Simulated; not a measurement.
# LaN (P4/nmm): notebook

Runs on LaN. Level: r2SCAN. Tasks: single point, equation of state.

Everything below comes from runs of the program. Logs are shortened: lines on timing, memory, paths and dates and some standing lists are left out, and cuts for length are marked.

### Step 1. The crystal as given

The structure is tetragonal, space group P4/nmm (No. 129). The conventional cell has a = 4.458 Å, b = 4.458 Å, c = 3.756 Å, α = 90.00°, β = 90.00°, γ = 90.00°. Around La (site symmetry 4mm) lie 4 N at 2.44 Å. N (site symmetry -4m2) is surrounded by 4 La at 2.44 Å.

The cell comes from a database or a generator and needn't be the stable form of this composition.

### Step 2. Single point, r2SCAN, 17.55 Å³/atom (volume scaled by 0.94)

input.yaml reads:

```yaml
crystal:
  lattice:
    - [4.3674699719, 0.0, 0.0]
    - [0.0, 4.3674699719, 0.0]
    - [0.0, 0.0, 3.6794321992]
  atoms:
    - { symbol: La, position: [0.0, 0.5, 0.73851] }
    - { symbol: La, position: [0.5, 0.0, 0.26149] }
    - { symbol: "N", position: [0.0, 0.0, 0.0] }
    - { symbol: "N", position: [0.5, 0.5, 0.0] }
hamiltonian:
  xc: r2scan
  pseudopotentials: { kind: paw }
kpoints:
  mp_grid: { grid: [6, 6, 7] }
scf:
  occupations: { method: fermi_dirac, width: 0.05 }
output:
  forces: true
  stress: true
  eigenvalues: true
  write_density: true
  write_potential: true
  elf: true
  volumetric_format: npy
```

Potentials or basis: built-in PAW.

On the command line:

```
> dft run input.yaml --threads 2 --pin off --max-ram 5632MiB --backend cpu --events-out ev --progress --plain --runs-dir out
```

What it wrote:

```text
Warning: RAYON_NUM_THREADS=2 ignored (pool sized by the plan → 2); use --threads N
Engine: dft, x86_64-unknown-linux-gnu
Pseudopotentials: kind: paw
Pseudopotential: La, paw, valence charge 11, recommended cutoff 500 eV (meta_gga), La.paw
Pseudopotential: N, paw, valence charge 5, recommended cutoff 500 eV (meta_gga), N.paw
Functional definition: r2SCAN
  parameter k0 = 0.174
  parameter k1 = 0.065
  parameter a1 = 4.9479
  exchange = r2scan_x(k0 = k0, k1 = k1, a1 = a1)
  correlation = r2scan_c
Crystal: 4 atoms, lattice volume = 70.184 Å³
Basis set: ecut = 500 eV, 1765 PW (Γ), exchange–correlation on 128×128×108 points (64 copies of the dense FFT grid, shifted against one another)
Bands: 20, of which v1, the nominal top of the filled ones, is band 16 counted from 1 (15 counted from 0)
Symmetry: 16 space group operations
Space group: P4/nmm (ITA 129), of the structure as read, at distance tolerance 4.1e-5 Å
k-points: 40 of 252
Non-local potential: La, projectors of the file, l = 0: 3, l = 1: 2, l = 2: 2, l = 3: 3
Non-local potential: N, projectors of the file, l = 0: 2, l = 1: 2, l = 2: 1
PAW form: soft (Blöchl's): semilocal exchange-correlation on the pseudo side does not see the compensation charge
PAW frozen core: La, regenerated for the run's functional (the file was generated under x = pbe(κ = 0.804, μ = 0.2195149727645171), c = pbe(β = 0.06672455060314922))
PAW frozen core: N, regenerated for the run's functional (the file was generated under x = pbe(κ = 0.804, μ = 0.2195149727645171), c = pbe(β = 0.06672455060314922))
PAW one-centre angular grid: La, 974 points (default); XC on 160 Gauss nodes
PAW one-centre angular grid: N, 302 points (default); XC on 160 Gauss nodes
Initial density: superposition of atomic densities (neutral atoms: chi_scale 0, normalization atom), corrected by the library's trained network
Initial wavefunctions: pseudopotential atomic-orbital guess
Functional: x = r2scan, c = r2scan; τ floored in thin density (d = 2e-4 eV/Å³)
SCF iter   1: F=—  HF=-13304.356619 eV  |F-HF|=—  |Δ(HF+E_count)|=         —  Δρ=1.51e-2  dr2=2.43e-1  dr2_τ=1.98e-1  ethr=1.77e-3  ⟨swp⟩=5.6  Hψ=4123  notcnv=0
preconditioner: auto → Resta (q_TF=auto, 2.394 Å⁻¹)  ε∞=4.4  [insulator: Δε(μ)=2.148 eV  Ē_g=12.717 eV  σ=0.050 eV  W_gap=1.00  n_scr=18 (ndim 8)  ℏωp=23.5 eV  f_vac=0.000  D(μ)=0.00/eV (n_scr^D=0)  ε∞_Penn≈4.4]
SCF iter   2: F=—  HF=-13304.501466 eV  |F-HF|=—  |Δ(HF+E_count)|=   1.45e-1  Δρ=6.95e-3  dr2=1.78e-2  dr2_τ=7.75e-3  ethr=7.60e-4  ⟨swp⟩=3.5  Hψ=1832  notcnv=0
SCF iter   3: F=—  HF=-13304.501544 eV  |F-HF|=—  |Δ(HF+E_count)|=   7.77e-5  Δρ=3.07e-3  dr2=4.97e-3  dr2_τ=3.10e-4  ethr=5.56e-5  ⟨swp⟩=3.1  Hψ=1559  notcnv=0
SCF iter   4: F=—  HF=-13304.501642 eV  |F-HF|=—  |Δ(HF+E_count)|=   9.88e-5  Δρ=6.99e-4  dr2=2.69e-4  dr2_τ=3.03e-5  ethr=1.55e-5  ⟨swp⟩=2.2  Hψ=1263  notcnv=0
SCF iter   5: F=—  HF=-13304.501698 eV  |F-HF|=—  |Δ(HF+E_count)|=   5.52e-5  Δρ=1.76e-4  dr2=2.86e-5  dr2_τ=1.43e-6  ethr=8.40e-7  ⟨swp⟩=2.4  Hψ=1306  notcnv=0
SCF iter   6: F=—  HF=-13304.501700 eV  |F-HF|=—  |Δ(HF+E_count)|=   2.06e-6  Δρ=5.63e-5  dr2=3.58e-6  dr2_τ=2.13e-7  ethr=8.93e-8  ⟨swp⟩=2.0  Hψ=1172  notcnv=0
SCF iter   7: F=—  HF=-13304.501699 eV  |F-HF|=—  |Δ(HF+E_count)|=   4.06e-7  Δρ=1.51e-5  dr2=2.48e-7  dr2_τ=3.15e-9  ethr=1.12e-8  ⟨swp⟩=2.0  Hψ=1070  notcnv=0
SCF iter   8: F=-13304.501699 eV  HF=-13304.501699 eV  |F-HF|=3.59e-9  |Δ(HF+E_count)|=   1.95e-8  Δρ=2.67e-6  dr2=6.84e-9  dr2_τ=1.43e-10  ethr=3.13e-10  ⟨swp⟩=9.6  Hψ=6054  notcnv=0
SCF 1 converged in 8 iterations: F = -13304.501699 eV  dr2 = 6.84e-9
SCF converged after 8 iterations
Free energy (F): -13304.501699 eV
Harris-Foulkes:  -13304.501699 eV  (|F-HF|=3.59e-9)
Internal energy: -13304.501699 eV  (E = F + TS)
E sigma→0 (E₀):  -13304.501699 eV
Fermi energy:    13.628309 eV
--- Per-component energies (eV) ---
  E_band       = 19.601316
  E_kinetic    = 653.492207
  E_local      = -850.783871  (includes V_loc(G=0)·N_el)
  E_nonlocal   = 280.663938
  E_hartree    = 285.728070
  E_xc         = -388.432251
  E_vxc        = -496.999094  (∫ρ·V_xc dr)
  E_paw        = -11133.509560  (= ΣΔE_a)
  E_vpaw       = -164.824027  (= ΣTr[D̂ρ^β])
  E_aug_tail   = 0.000034  (compensation charges beyond the density's cutoff)
  E_vtau       = 26.594006  (kinetic-family band-sum trace: ∫τ·v_τ [+ j·A + Jᵃ·Aᵃ] dr)
  E_ewald      = -2151.738163
  E_core_change = 0.077896  (= ΣΔE_core)
  E_smearing   = -0.000000  (= −TS)
  E_closure    = 0.000000  (closes the sum)
  Σ components = -13304.501699   (vs F -13304.501699, Δ=0.00e0)
--- Forces (eV/Å), atoms counted from 1 ---
  atom   1  La     0.00000000     0.00000000    -0.82080662
  atom   2  La     0.00000000     0.00000000     0.82080662
  atom   3  N      0.00000000     0.00000000     0.00000000
  atom   4  N      0.00000000     0.00000000     0.00000000
  max |Σ_I F_I| component: 0.00e0 eV/Å
--- Stress (GPa, compression-positive) ---
        7.950445       0.000000       0.000000
        0.000000       7.950445       0.000000
        0.000000       0.000000       4.875447
  P = ⅓ Tr σ = 6.9254 GPa (69.254 kbar)
--- Band table (eV; the first three rows and the last of 40) ---
  k-point 0: bands = ["-19.6121", "-19.0655", "-3.6155", "-3.6155", "-3.5909", "-2.1802", "-2.1802", "-2.0596", "-0.7615", "0.5394", "9.4292", "11.2886", "11.3869", "11.3869", "12.2888", "12.2888", "14.6048", "15.1354", "15.6728", "16.5245"]
  k-point 1: bands = ["-19.5700", "-19.0752", "-3.7626", "-3.5324", "-3.5324", "-2.3403", "-2.2312", "-2.2312", "-0.7211", "0.7311", "9.5860", "10.8128", "11.1378", "11.1378", "12.1302", "12.1302", "14.7394", "15.3589", "16.1006", "16.4930"]
  k-point 2: bands = ["-19.4589", "-19.1127", "-4.1142", "-3.3030", "-3.3030", "-2.8833", "-2.3892", "-2.3892", "-0.6270", "1.0792", "9.7287", "9.9813", "10.7457", "10.7457", "11.6559", "11.6559", "15.1113", "15.8486", "16.5195", "16.7004"]
  k-point 39: bands = ["-19.2043", "-19.2043", "-4.5856", "-4.5856", "-3.4461", "-3.4461", "-2.9942", "-2.9942", "2.4407", "2.4407", "10.9038", "10.9038", "11.1410", "11.1410", "11.4490", "11.4490", "15.9034", "15.9034", "16.0835", "16.0835"]
```

It took 8.1 s on 2 threads of Intel Xeon at 2.70GHz, shared host; peak memory 0.53 GiB.

What came out:

* Free energy: -13304.5017 eV
* Pressure: 6.9 GPa
* Largest force: 0.821 eV/Å
* Band gap on the k mesh: 2.01 eV, indirect (least direct gap 2.32 eV)

Caveat: the magnetic or orbital state may not be the lowest; odd divisions of the mesh miss points on the zone boundary, where band edges often lie, so the gap on the mesh can be too wide; spin-orbit coupling is left out, which moves the levels of the heavy elements; the PAW data sets come from PBE, with cores solved anew for the run's functional, which leaves a small shift of forces and pressure.

### Step 3. Single point, r2SCAN, 17.92 Å³/atom (volume scaled by 0.96)

input.yaml: that of step 2 with these lines changed.

```diff
@@ -2,5 +2,5 @@
   lattice:
-    - [4.3674699719, 0.0, 0.0]
-    - [0.0, 4.3674699719, 0.0]
-    - [0.0, 0.0, 3.6794321992]
+    - [4.3982278161, 0.0, 0.0]
+    - [0.0, 4.3982278161, 0.0]
+    - [0.0, 0.0, 3.7053445473]
   atoms:
```

Potentials or basis: built-in PAW.

On the command line:

```
> dft run input.yaml --threads 2 --pin off --max-ram 5632MiB --backend cpu --events-out ev --progress --plain --runs-dir out
```

Run time: 8.8 s. Hardware: 2 threads of Intel Xeon at 2.70GHz, shared host; peak memory 0.58 GiB.

Results (log left out):

```yaml
Free_energy: -13304.5526 eV
Pressure: 4.0 GPa
Largest_force: 0.534 eV/Å
Band_gap_on_the_k_mesh: 2.01 eV, indirect (least direct gap 2.31 eV)
```

Caveat: the magnetic or orbital state may not be the lowest; odd divisions of the mesh miss points on the zone boundary, where band edges often lie, so the gap on the mesh can be too wide; spin-orbit coupling is left out, which moves the levels of the heavy elements; the PAW data sets come from PBE, with cores solved anew for the run's functional, which leaves a small shift of forces and pressure.

### Step 4. Single point, r2SCAN, 18.29 Å³/atom (volume scaled by 0.98)

input.yaml: that of step 3 with these lines changed.

```diff
@@ -2,5 +2,5 @@
   lattice:
-    - [4.3982278161, 0.0, 0.0]
-    - [0.0, 4.3982278161, 0.0]
-    - [0.0, 0.0, 3.7053445473]
+    - [4.4285613803, 0.0, 0.0]
+    - [0.0, 4.4285613803, 0.0]
+    - [0.0, 0.0, 3.7308994552]
   atoms:
@@ -21,5 +21 @@
   eigenvalues: true
-  write_density: true
-  write_potential: true
-  elf: true
-  volumetric_format: npy
```

On the command line:

```
> dft run input.yaml --threads 2 --pin off --max-ram 5632MiB --backend cpu --events-out ev --progress --plain --runs-dir out
```

Run time: 9.1 s. Hardware: 2 threads of Intel Xeon at 2.70GHz, shared host; peak memory 0.58 GiB.

It converged, with:

| Item | Value |
| --- | --- |
| Free energy | -13304.5779 eV |
| Pressure | 1.4 GPa |
| Largest force | 0.268 eV/Å |
| Band gap on the k mesh | 2.01 eV, indirect (least direct gap 2.30 eV) |

Caveat: the magnetic or orbital state may not be the lowest; odd divisions of the mesh miss points on the zone boundary, where band edges often lie, so the gap on the mesh can be too wide; spin-orbit coupling is left out, which moves the levels of the heavy elements; the PAW data sets come from PBE, with cores solved anew for the run's functional, which leaves a small shift of forces and pressure.

### Step 5. Single point, r2SCAN, 18.67 Å³/atom

input.yaml: that of step 4 with these lines changed.

```diff
@@ -2,5 +2,5 @@
   lattice:
-    - [4.4285613803, 0.0, 0.0]
-    - [0.0, 4.4285613803, 0.0]
-    - [0.0, 0.0, 3.7308994552]
+    - [4.458485, 0.0, 0.0]
+    - [0.0, 4.458485, 0.0]
+    - [0.0, 0.0, 3.756109]
   atoms:
```

On the command line:

```
> dft run input.yaml --threads 2 --pin off --max-ram 5632MiB --backend cpu --events-out ev --progress --plain --runs-dir out
```

Wall time 8.6 s (2 threads of Intel Xeon at 2.70GHz, shared host); peak memory 0.58 GiB.

It converged, with:

- Free energy: -13304.5800 eV
- Pressure: -0.9 GPa
- Largest force: 0.021 eV/Å
- Band gap on the k mesh: 2.01 eV, indirect (least direct gap 2.29 eV)

Caveat: the magnetic or orbital state may not be the lowest; odd divisions of the mesh miss points on the zone boundary, where band edges often lie, so the gap on the mesh can be too wide; spin-orbit coupling is left out, which moves the levels of the heavy elements; the PAW data sets come from PBE, with cores solved anew for the run's functional, which leaves a small shift of forces and pressure.

### Step 6. Single point, r2SCAN, 19.04 Å³/atom (volume scaled by 1.02)

input.yaml: that of step 5 with these lines changed.

```diff
@@ -2,5 +2,5 @@
   lattice:
-    - [4.458485, 0.0, 0.0]
-    - [0.0, 4.458485, 0.0]
-    - [0.0, 0.0, 3.756109]
+    - [4.4880122512, 0.0, 0.0]
+    - [0.0, 4.4880122512, 0.0]
+    - [0.0, 0.0, 3.780984619]
   atoms:
@@ -21 +21,5 @@
   eigenvalues: true
+  write_density: true
+  write_potential: true
+  elf: true
+  volumetric_format: npy
```

Potentials or basis: built-in PAW.

On the command line:

```
> dft run input.yaml --threads 2 --pin off --max-ram 5632MiB --backend cpu --events-out ev --progress --plain --runs-dir out
```

Wall time 8.7 s (2 threads of Intel Xeon at 2.70GHz, shared host); peak memory 0.58 GiB.

Results (log left out):

- Free energy: -13304.5613 eV
- Pressure: -3.1 GPa
- Largest force: 0.209 eV/Å
- Band gap on the k mesh: 2.00 eV, indirect (least direct gap 2.28 eV)

Caveat: the magnetic or orbital state may not be the lowest; odd divisions of the mesh miss points on the zone boundary, where band edges often lie, so the gap on the mesh can be too wide; spin-orbit coupling is left out, which moves the levels of the heavy elements; the PAW data sets come from PBE, with cores solved anew for the run's functional, which leaves a small shift of forces and pressure.

### Step 7. Single point, r2SCAN, 19.41 Å³/atom (volume scaled by 1.04)

input.yaml: that of step 6 with these lines changed.

```diff
@@ -2,5 +2,5 @@
   lattice:
-    - [4.4880122512, 0.0, 0.0]
-    - [0.0, 4.4880122512, 0.0]
-    - [0.0, 0.0, 3.780984619]
+    - [4.5171560045, 0.0, 0.0]
+    - [0.0, 4.5171560045, 0.0]
+    - [0.0, 0.0, 3.8055371551]
   atoms:
@@ -21,5 +21 @@
   eigenvalues: true
-  write_density: true
-  write_potential: true
-  elf: true
-  volumetric_format: npy
```

On the command line:

```
> dft run input.yaml --threads 2 --pin off --max-ram 5632MiB --backend cpu --events-out ev --progress --plain --runs-dir out
```

It took 8.6 s on 2 threads of Intel Xeon at 2.70GHz, shared host; peak memory 0.59 GiB.

The run converged. Its results:

```yaml
Free_energy: -13304.5237 eV
Pressure: -5.0 GPa
Largest_force: 0.423 eV/Å
Band_gap_on_the_k_mesh: 2.00 eV, indirect (least direct gap 2.26 eV)
```

Caveat: the magnetic or orbital state may not be the lowest; odd divisions of the mesh miss points on the zone boundary, where band edges often lie, so the gap on the mesh can be too wide; spin-orbit coupling is left out, which moves the levels of the heavy elements; the PAW data sets come from PBE, with cores solved anew for the run's functional, which leaves a small shift of forces and pressure.

### Step 8. Single point, r2SCAN, 19.79 Å³/atom (volume scaled by 1.06)

input.yaml: that of step 7 with these lines changed.

```diff
@@ -2,5 +2,5 @@
   lattice:
-    - [4.5171560045, 0.0, 0.0]
-    - [0.0, 4.5171560045, 0.0]
-    - [0.0, 0.0, 3.8055371551]
+    - [4.5459284746, 0.0, 0.0]
+    - [0.0, 4.5459284746, 0.0]
+    - [0.0, 0.0, 3.8297768988]
   atoms:
```

On the command line:

```
> dft run input.yaml --threads 2 --pin off --max-ram 5632MiB --backend cpu --events-out ev --progress --plain --runs-dir out
```

Run time: 8.8 s. Hardware: 2 threads of Intel Xeon at 2.70GHz, shared host; peak memory 0.59 GiB.

The run converged. Its results:

```yaml
Free_energy: -13304.4691 eV
Pressure: -6.7 GPa
Largest_force: 0.622 eV/Å
Band_gap_on_the_k_mesh: 1.99 eV, indirect (least direct gap 2.23 eV)
```

Caveat: the magnetic or orbital state may not be the lowest; odd divisions of the mesh miss points on the zone boundary, where band edges often lie, so the gap on the mesh can be too wide; spin-orbit coupling is left out, which moves the levels of the heavy elements; the PAW data sets come from PBE, with cores solved anew for the run's functional, which leaves a small shift of forces and pressure.

### Step 9. Equation of state, r2SCAN

Potentials or basis: built-in PAW.

This step only gathers the single runs of the series.

Results:

| Quantity | Value |
| --- | --- |
| Equilibrium volume | 18.51 Å³/atom |
| Bulk modulus at fixed shape and positions | 116 GPa |
| Pressure derivative of the bulk modulus | 4.0 |

Energy against volume, from the lowest point:
| volume (Å³/atom) | energy (meV/atom) |
| --- | --- |
| 17.546 | 19.58 |
| 17.919 | 6.86 |
| 18.293 | 0.54 |
| 18.666 | 0.00 |
| 19.039 | 4.68 |
| 19.413 | 14.07 |
| 19.786 | 27.73 |

Caveat: the magnetic or orbital state may not be the lowest; the cell was scaled at fixed shape and fractional positions, which overstates the stiffness of a crystal with free parameters, most of all of layers and chains; the PAW data sets were made with another functional, which shifts forces and pressure a little.
